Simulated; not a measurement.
A run on Sn that went wrong

The input below was meant for crystalline Sn, with PBE, plane waves and PAW.

```yaml
crystal:
  lattice:
    - [-1.59075, 1.59075, 2.91565]
    - [1.59075, -1.59075, 2.91565]
    - [1.59075, 1.59075, -2.91565]
  atoms:
    - { symbol: Sn, position: [0.0, 0.0, 0.0] }
basis:
  ecutwfc: 420
kpoints:
  mp_grid: { grid: [18, 18, 18] }
hamiltonian:
  xc: pbe
scf:
  occupations: { method: fixed }
output:
  forces: true
  stress: true
  eigenvalues: true
```

Command:

```bash
dft run input.yaml --threads 1 --pin off --max-ram 2560MiB --backend cpu --events-out ev --progress --plain --runs-dir out
```

The program printed (HF is the Harris–Foulkes energy, dr2 the density residual in eV):

```text
Pseudopotential: Sn, paw, valence charge 14, recommended cutoff 420 eV (normal)
Crystal: 1 atom, lattice volume = 29.512 Å³
Basis set: ecut = 420 eV, 581 PW (Γ), exchange–correlation on 50×50×50 points (8 copies of the dense FFT grid, shifted against one another)
Bands: 11, of which v1, the nominal top of the filled ones, is band 7 counted from 1 (6 counted from 0)
Symmetry: 16 space group operations
Space group: I4/mmm (ITA 139), of the structure as read, at distance tolerance 3.1e-5 Å
k-points: 480 of 5832
Initial density: superposition of atomic densities, corrected by the library's trained network
SCF iter   1: HF=-6023.035347 eV  Δρ=5.22e-3  dr2=1.10e-2
SCF iter   2: HF=-6023.032722 eV  Δρ=2.87e-3  dr2=1.75e-3
SCF iter   3: HF=-6023.032827 eV  Δρ=5.12e-4  dr2=8.69e-5
SCF iter   4: HF=-6023.032833 eV  Δρ=9.17e-5  dr2=1.52e-6
SCF iter   5: F=-6023.032834 eV  HF=-6023.032834 eV  Δρ=1.23e-5  dr2=2.24e-8
SCF iter   6: F=-6023.032834 eV  HF=-6023.032834 eV  Δρ=1.09e-6  dr2=5.35e-10
SCF 1 converged in 6 iterations: F = -6023.032834 eV  dr2 = 5.35e-10
SCF converged after 6 iterations
Free energy (F): -6023.032834 eV
E sigma→0 (E₀):  -6023.032834 eV
Fermi energy:    15.496706 eV
--- Forces (eV/Å), atoms counted from 1 ---
  atom   1  Sn     0.00000000     0.00000000     0.00000000
--- Stress (GPa, compression-positive) ---
        5.326192       0.000000       0.000000
        0.000000       5.326192       0.000000
       -0.000000      -0.000000      11.610019
  P = ⅓ Tr σ = 7.4208 GPa (74.208 kbar)
```

**Question.** What is the cause?
A. An SCF threshold too tight for the iterations allowed
B. Too few SCF iterations allowed
C. Fixed occupations on a metal
D. A Hubbard U on a shell that the atom lacks
E. Lattice vectors in bohr read as angstrom

**Answer.** C. Bands cross the Fermi level, so no fixed count of filled bands holds at every k-point. The cure is a smearing.

The change to the input:

```diff
 scf:
-  occupations: { method: fixed }
+  occupations: { method: gaussian, width: 0.1 }
```

The mended run converges, with a pressure of -1.63 GPa, no gap. The faulty run's energy lay 1.07 eV per atom higher. The faulty run also carried warnings: band overlap at count; metallic iterate.

Time of the mended run: 10 s on 1 thread of Intel(R) Xeon(R) Processor @ 2.70GHz, with other jobs on the host, peak memory 0.46 GiB.

This form isn't the element's structure at ambient conditions.